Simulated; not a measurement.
**Li3Sb: the effect of functional**

Li3Sb:

```
Sb Li
1.0
     0.00000    3.22823    3.22823
     3.22823    0.00000    3.22823
     3.22823    3.22823    0.00000
Sb Li
1 3
Direct
  0.00000 0.00000 0.00000
  0.25000 0.25000 0.25000
  0.75000 0.75000 0.75000
  0.50000 0.50000 0.50000
```

The cell comes from a database or a generator and needn't be the stable form of this composition.

The cell isn't the ideal one: volume scaled by 0.96.

Alike in all runs:

| Quantity | Value |
| --- | --- |
| Program | unnamed code |
| Task | single point |
| Potentials or basis | all-electron LAPW, scalar-relativistic |
| Basis error allowed | 0.002 eV/atom |
| k mesh | 7 × 7 × 7 |
| Occupations | fermi-dirac, width 0.05 eV |
| Spin | no spin polarisation |

Q: One run gave: gap on the mesh 0.85 eV; pressure -1.2 GPa. Which functional did it use?
A. PBEsol
B. r2SCAN
C. LDA

A: C.

| functional | cutoff | gap on the mesh (eV) | pressure (GPa) |
| --- | --- | --- | --- |
| LDA | 144 eV (chosen from the basis error) | 0.85 | -1.2 |
| PBEsol | 143 eV (chosen from the basis error) | 0.82 | 0.5 |
| r2SCAN | 143 eV (chosen from the basis error) | 1.22 | 1.5 |

Caveats: spin-orbit coupling is left out, which moves the levels of the heavy elements; an odd mesh through Γ misses points on the zone boundary, where band edges often lie.

Wall time of the runs with 4 atoms in the input: LDA single point, 1.1 s; PBEsol single point, 1.1 s; r2SCAN single point, 2 s. They ran on 2 threads of Intel Xeon 6975P-C (Granite Rapids). Launch command: `dft run input.yaml --threads 2 --pin off --max-ram 6144MiB --backend cpu --events-out ev --progress --plain --runs-dir out`. This isn't a like-for-like benchmark. The hosts were shared, and the program was a development build.
